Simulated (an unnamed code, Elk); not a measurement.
## Ca: Kohn–Sham core eigenvalues

```xyz
1
Lattice="-2.2052 2.2052 2.1961 2.2052 -2.2052 2.1961 2.2052 2.2052 -2.1961" Properties=species:S:1:pos:R:3 pbc="T T T"
Ca    0.0000    0.0000    2.1961
```

Structure from Materials Project entry mp-21 (possibly hypothetical), not relaxed further.

Level of theory: Elk 11.2.3 with local patches, DFT, PBE, all-electron APW+lo, Dirac cores, scalar-relativistic bands.

Numerical set-up: a Γ-centred 9×9×9 k mesh, Fermi–Dirac smearing of 0.0816 eV, R·Kmax = 8 on the mean sphere radius, lmax = 10, no spin polarisation; local orbitals for empty d or f shells were added to the species files; the unnamed code's LAPW agrees with Elk's plain run of this crystal in finding no gap (where the two part, Elk's levels and gaps are left out).

Levels are Kohn–Sham eigenvalues in eV below the Fermi level. Cores are solved by the Dirac equation on point nuclei, without Breit or QED terms; the bands are scalar-relativistic. These are initial-state values: measured binding energies are usually larger (except deep s levels of the heaviest atoms), while splittings and shifts carry over better.

Ca (sphere radius 2.40 bohr, 18.09 e inside): 1s 3943.9, 2s 409.13, 2p1/2 331.97, 2p3/2 328.29

Question: What are the spin–orbit splittings of the core shells of Ca?

Answer: 2p 3.7 eV.

Wall time: unnamed code, 4.8 s on one thread (processor not recorded). Time covers all that its run computed. Some hosts were shared with other jobs. The unnamed code was a development build.
